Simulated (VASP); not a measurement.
Crystal: BaSi2.

```
Ba Si
1.0
     4.06203    0.00000    0.00000
    -2.03101    3.51782    0.00000
     0.00000    0.00000    5.40911
Ba Si
1 2
Direct
  0.00000 0.00000 0.00000
  0.66667 0.33333 0.56424
  0.33333 0.66667 0.43576
```

The cell is a database's computed one.

| Quantity | Value |
| --- | --- |
| Program | VASP 6.6.1 |
| Task | relaxation of cell and atoms |
| Functional | PBE |
| Potentials or basis | VASP PAW PBE potentials, release 64 (Ba_sv, Si) |
| Cutoff | 300 eV |
| k mesh | 6 × 6 × 4 |
| Occupations | methfessel-paxton, width 0.1 eV |
| Spin | no spin polarisation |

At the start: pressure 0.0 GPa; volume 25.76 Å³/atom.

Where does the relaxation end?

Over 7 steps the energy falls by 5.2 meV/atom and the volume is 25.64 Å³/atom (-0.5 %); space group P-3m1 (No. 164, to 0.05 Å).

Step by step:
```
step  energy change (eV)  largest force (eV/Å)  pressure (GPa)  volume (Å³)
   1              0.0000                0.1675            0.02        77.29
   2             -0.0067                0.1492           -0.12        77.33
   3             -0.0133                0.0912           -0.31        77.38
   4             -0.0135                0.0890           -0.33        77.38
   5             -0.0149                0.0296            0.29        76.50
   6             -0.0150                0.0418            0.16        76.69
   7             -0.0156                0.0097            0.03        76.91
```

Final structure:
```
Ba Si
1.0
     4.10577    0.00000    0.00000
    -2.05289    3.55570    0.00000
     0.00000    0.00000    5.26805
Ba Si
1 2
Direct
  0.00000 0.00000 0.00000
  0.66667 0.33333 0.55623
  0.33333 0.66667 0.44377
```

Caveat: the cutoff is under 1.25 times the usual one of these potentials, so pressure, stress and relaxed cells hold a basis-set (Pulay) error.

The PBE cell relaxation behind this (3 atoms in its input) took 24 s of wall time on one MPI rank of Intel Xeon 6975P-C (Granite Rapids). The command was `mpirun -np 1 vasp_std > vasp.out`. The host was shared with other jobs.
